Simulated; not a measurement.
A sound run on InPd (Pm-3m), total moment held at 0.15 μB (DFT, LDA, all-electron LAPW, scalar-relativistic):

```yaml
crystal:
  lattice:
    - [3.27188478, 0.0, 0.0]
    - [0.0, 3.27188478, 0.0]
    - [0.0, 0.0, 3.27188478]
  atoms:
    - { symbol: In, position: [0.0, 0.0, 0.0] }
    - { symbol: Pd, position: [0.5, 0.5, 0.5], spin: 0.15 }
magnetization:
  spin_polarized: true
  initial_magnetization: 0.15
  spin_locking: { lock_magnetization: hard }
kpoints:
  mp_grid: { grid: [10, 10, 10] }
scf:
  occupations: { method: fermi_dirac, width: 0.05 }
  lower_state_search: "off"
hamiltonian:
  xc: lda
  pseudopotentials: { kind: all_electron, lapw: { basis_error: 0.001 } }
output:
  forces: true
  stress: true
  eigenvalues: false
```

It converged in 10 iterations. Site moments (μB): In1 0.05, Pd2 0.08. Cell moment 0.15 μB. Pressure -6.67 GPa.

The input is then changed, output keys apart:

```diff
-  mp_grid: { grid: [10, 10, 10] }
+  mp_grid: { grid: [10, 10, 10], shift: [0.5, 0.5, 0.5] }
+  dispersion: d3bj
```

How does the run end?

Self-consistency was reached. Free energy -297086.1145 eV against -297085.0451 eV (not comparable, since the functional, the files or the filling changed), cell moment 0.15 μB, pressure -11.75 GPa.
```
Warning: the engine holds no damping parameters fitted to this dispersion correction and functional, so the run takes those fitted to pbe (hamiltonian.dispersion, under Limitations)
settings of this run that can trade accuracy for cost: output.eigenvalues: false. Do not mix this run's numbers with those of runs without the same settings; the input reference describes each key
LAPW: plane waves up to 8.108 Å⁻¹, error target 1.0e-3 eV per atom; small_component_spin mean_spin; Pd in spheres of 1.414 Å, 28 of its electrons in bands, Dirac shells []; In in spheres of 1.419 Å, 21 of its electrons in bands, Dirac shells [] (how accurate: hamiltonian.pseudopotentials.lapw.basis_error, Limitations)
Engine: dft
Pseudopotentials: kind: all_electron
Pseudopotential: In, LAPW, valence charge 21, lapw/all_electron/scalar/gaussian/In, Koelling and Harmon's equation, gaussian nucleus
Pseudopotential: Pd, LAPW, valence charge 28, lapw/all_electron/scalar/gaussian/Pd, Koelling and Harmon's equation, gaussian nucleus
Functional definition: SPW92
  exchange = slater_x
  correlation = pw_c
Crystal: 2 atoms, lattice volume = 35.026 Å³
Basis set: ecut = 250.48135962587247 eV, 305 PW (Γ), exchange–correlation at level 2
Bands: 30, of which v1, the nominal top of the filled ones, is band 25 counted from 1 (24 counted from 0)
Symmetry: 48 space group operations
Space group: Pm-3m (ITA 221), of the structure as read, at distance tolerance 3.3e-5 Å
Magnetic group: BNS 221.92 (UNI 1594), of the structure as read, at distance tolerance 3.3e-5 Å
k-points: 35 of 1000
Non-local potential: In, projectors of the file, none
Non-local potential: Pd, projectors of the file, none
Initial density: superposition of atomic densities (chi_scale 0.1, normalization cell)
Starting moments: Σ|m| = 0.15 μB on 1 of 2 sites
[...]
--- Per-component energies (eV) ---
  E_band       = -3625.615956
  E_kinetic    = 310913.767897
  E_xc         = -8005.347119
  E_electrostatic = -599993.457954  (all electrons and nuclei)
  E_disp       = -1.070914  (pairwise vdW)
  E_smearing   = -0.006370  (= −TS)
  E_closure    = 0.000000  (closes the sum)
  E_atoms      = -297075.733373  (free atoms, spherical and without spin; not in F)
  Σ components = -297086.114459   (vs F -297086.114459, Δ=0.00e0)
  Basis errors (estimates in eV, not in F): energy 2.8e-4 per atom: plane waves 2.4e-4 (1.2e-4 summed), levels above the bands 6.0e-45, relativity 3.6e-9, radial functions 3.9e-5, core shells 8.9e-8; eigenvalues (radial functions only) 2.2e-6; not estimated: angular momenta, meshes, grids; target (lapw.basis_error) 1.0e-3; muffin-tin radii Pd 1.414 Å, In 1.419 Å
--- Forces (eV/Å), atoms counted from 1 ---
  atom   1  In    -0.00000000     0.00000000    -0.00000000
  atom   2  Pd    -0.00000000    -0.00000000     0.00000000
  max |Σ_I F_I| component: 3.55e-30 eV/Å
--- Stress (GPa, compression-positive) ---
      -11.752425       0.000000       0.000000
        0.000000     -11.752425      -0.000000
        0.000000      -0.000000     -11.752425
  P = ⅓ Tr σ = -11.7524 GPa (-117.524 kbar)
settings of this run that can trade accuracy for cost: output.eigenvalues: false. Do not mix this run's numbers with those of runs without the same settings; the input reference describes each key
```

Of two timed runs behind this (inputs of 2 atoms), the shorter took 23 s of wall time and the longer 34 s, on one thread of Arm Neoverse V1. Launch command: `dft run input.yaml --threads 1 --pin off --max-ram 3072MiB --backend cpu --events-out ev --progress --plain --runs-dir out`. The hosts were shared, and the program was a development build.
